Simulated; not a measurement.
# Relaxation of K2Se

These are results of DFT PBEsol, scalar-relativistic, plane waves, PAW, not measurements. Run with 420 eV cutoff, 6×6×4 k-mesh, Gaussian smearing of 0.02 eV, no spin polarisation.

What was changed: biaxial strain in the a-b plane, c and atoms relaxed: +2.0 %.

Command:

```bash
dft run input.yaml --threads 1 --pin off --max-ram 1331MiB --backend cpu --events-out ev --progress --plain --runs-dir out
```

Input:

```yaml
crystal:
  lattice:
    - [3.8809437512, 3.8809437512, 0.0]
    - [-3.8809437512, 3.8809437512, 0.0]
    - [0.0, 0.0, 7.5183773063]
  atoms:
    - { symbol: K, position: [0.0, 0.5, 0.75] }
    - { symbol: K, position: [0.5, 0.0, 0.75] }
    - { symbol: K, position: [0.5, 0.0, 0.25] }
    - { symbol: K, position: [0.0, 0.5, 0.25] }
    - { symbol: Se, position: [0.0, 0.0, 0.0] }
    - { symbol: Se, position: [0.5, 0.5, 0.5] }
basis:
  ecutwfc: 420
kpoints:
  mp_grid: { grid: [6, 6, 4] }
hamiltonian:
  xc: pbesol
scf:
  occupations: { method: gaussian, width: 0.02 }
output:
  forces: true
  stress: true
  eigenvalues: true
relax:
  adjacent_minimum: "off"
  f_tol: 0.008
  max_steps: 40
  cell: { stress_tol: 0.015, fix: [a, b, gamma] }
```

F is the free energy. Steps run on the plane waves of an earlier cell, but the last one, and at times one on the way, on a freshly chosen basis, so a repeated geometry can differ a little in energy. The held parts of the cell keep their stress, so P needn't end at zero.

Steps:

```tsv
step	F − F(1) (eV)	largest force component (eV/Å)	V (Å³/atom)	P (GPa)
1	0.0000	0.000	37.747	-0.45
2	0.0000	0.000	37.730	-0.44
3	0.0000	0.000	37.708	-0.43
4	0.0000	0.000	37.708	-0.43
```

Relaxed structure:

```xyz
6
Lattice="3.8809 3.8809 0.0000 -3.8809 3.8809 0.0000 0.0000 0.0000 7.5106" Properties=species:S:1:pos:R:3 pbc="T T T"
K    -1.9405    1.9405    5.6330
K     1.9405    1.9405    5.6330
K     1.9405    1.9405    1.8777
K    -1.9405    1.9405    1.8777
Se    0.0000    0.0000    0.0000
Se    0.0000    3.8809    3.7553
```

It takes space group I4/mmm (No. 139, tetragonal). Conventional cell: a = 5.488 Å, b = 5.488 Å, c = 7.511 Å, α = 90.00°, β = 90.00°, γ = 90.00°. K (site symmetry -4m2) has 4 Se at 3.33 Å and 2 K at 3.76 Å as nearest neighbours. Se (site symmetry 4/mmm) is surrounded by 8 K at 3.33 Å.

The run converged. The run took roughly 60 core-seconds.